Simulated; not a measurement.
The system is WS2, a slab with vacuum.

```
W S
1.0
     3.18321    0.00000    0.00000
    -1.59160    2.75674    0.00000
     0.00000    0.00000   23.66876
W S
2 4
Direct
  0.66667 0.33333 0.36268
  0.33333 0.66667 0.63732
  0.66667 0.33333 0.70318
  0.33333 0.66667 0.42856
  0.66667 0.33333 0.57144
  0.33333 0.66667 0.29682
```

Base run:

| Property | Result |
| --- | --- |
| Program | unnamed code |
| Functional | r2SCAN |
| Potentials or basis | all-electron LAPW, scalar-relativistic |
| Cutoff | 259 eV (chosen from the basis error) |
| Basis error allowed | 0.002 eV/atom |
| k mesh | 10 × 10 × 2 |
| Occupations | fermi-dirac, width 0.05 eV |
| Spin | no spin polarisation |

Its results: band gap on the k mesh 1.76 eV, indirect (least direct gap 2.25 eV); largest force 0.009 eV/Å.

Q: The run is repeated on the same cell with these changes: functional from r2SCAN to LDA. What comes out?

A: Band gap on the k mesh 1.62 eV, indirect (least direct gap 2.11 eV); largest force 0.392 eV/Å.

r2SCAN gives the wider gap, since meta-GGAs in the generalised Kohn-Sham scheme recover part of the derivative discontinuity.

Caveats: spin-orbit coupling is left out, which moves the levels of the heavy elements.

A k mesh can miss the band edges.

Wall-clock times with 6 atoms in the input: LDA band structure, 57 s; r2SCAN band structure, 61 s. They ran on 4 threads of Arm Neoverse V1. Launch command: `dft run input.yaml --threads 4 --pin off --max-ram 12288MiB --backend cpu --events-out ev --progress --plain --runs-dir out`. This isn't a like-for-like benchmark. The hosts were shared, and the program was a development build.
